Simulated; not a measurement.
Crystal: CaSi2.

```
Ca Si
1.0
     1.91913    1.10801    5.27851
    -1.91913    1.10801    5.27851
     0.00000   -2.21602    5.27851
Ca Si
1 2
Direct
  0.00000 0.00000 0.00000
  0.19684 0.19684 0.19684
  0.80316 0.80316 0.80316
```

The cell is a database's computed one.

| Item | Value |
| --- | --- |
| Program | unnamed code |
| Task | relaxation of cell and atoms |
| Functional | revPBE |
| Dispersion | D4 |
| Potentials or basis | built-in PAW |
| Cutoff | 420 eV (not typed: the program's choice for these potentials) |
| k mesh | 8 × 8 × 8 |
| Occupations | fermi-dirac, width 0.05 eV |
| Spin | no spin polarisation |

At the start: volume 22.45 Å³/atom.

Task: Where does the relaxation end?

Result: It ends after 5 steps and the volume is 21.90 Å³/atom (-2.4 %); space group R-3m (No. 166, to 0.05 Å).

Step by step:
```csv
step,energy change (eV),largest force (eV/Å),volume (Å³)
1,0.0000,0.1224,67.35
2,-0.0076,0.1429,65.23
3,-0.0096,0.0176,65.76
4,-0.0097,0.0072,65.71
5,-0.0095,0.0072,65.71
```

Final structure:
```xyz
3
Lattice="1.9023 1.0983 5.2416 -1.9023 1.0983 5.2416 0.0000 -2.1966 5.2416" Properties=species:S:1:pos:R:3 pbc="T T T"
Ca    0.0000    0.0000    0.0000
Si    0.0000    0.0000    3.1098
Si    0.0000    0.0000   12.6150
```

Caveat: the plane-wave basis is chosen anew once the cell has moved, so the energies of steps on either side of that aren't comparable; the PAW data sets come from PBE, with cores solved anew for the run's functional, which leaves a small shift of forces and pressure.

Timing: the revPBE+D4 cell relaxation behind this (3 atoms in its input) took 7.4 s of wall time on 2 threads of Arm Neoverse V1, with a peak memory of 0.36 GiB. Launch command: `dft run input.yaml --threads 2 --pin off --max-ram 5632MiB --backend cpu --events-out ev --progress --plain --runs-dir out`. The host was shared with other jobs. The program was a development build.
